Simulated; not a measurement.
## YCu: convergence with scf exx energy threshold

The system is YCu.

```xyz
2
Lattice="3.4581 0.0000 0.0000 0.0000 3.4581 0.0000 0.0000 0.0000 3.4581" Properties=species:S:1:pos:R:3 pbc="T T T"
Y     0.0000    0.0000    0.0000
Cu    1.7291    1.7291    1.7291
```

The cell comes from a database or a generator and needn't be the stable form of this composition.

| Quantity | Value |
| --- | --- |
| Program | unnamed code |
| Task | convergence study |
| Functional | PBE0 |
| Potentials or basis | built-in PAW |
| Cutoff | 420 eV (not typed: the program's choice for these potentials) |
| k mesh | 4 × 4 × 4 |
| Occupations | cold, width 0.05 eV |
| Spin | no spin polarisation |

These are the settings of the first run; the series varies scf exx energy threshold, with any setting tied to it.

Hardware: 2 threads of Intel(R) Xeon(R) Processor @ 2.50GHz (Skylake/Cascade Lake), with other jobs on the host.

```
scf exx energy threshold  energy less the tightest run, at zero smearing (meV/atom)  SCF cycles  CPU time (s)  peak memory (GiB)
                    0.01                                                       0.00          31            48               0.74
                   0.001                                                       0.00          28            48               0.74
                  0.0001                                                       0.00          28            47               0.74
                   1e-05                                                       0.00          26            46               0.74
                   1e-06                                                       0.00          27            48               0.74
                   1e-07                                                       0.00          33            52               0.74
```

Against the tightest run, the energy stays within 1 meV/atom from 0.01 on. The tightest run that finished is the yardstick and may itself not be fully converged.

Caveat, for the tightest run too: the k mesh is coarse (spacing up to 0.45 Å⁻¹), so the values aren't converged, least of all with exact exchange.
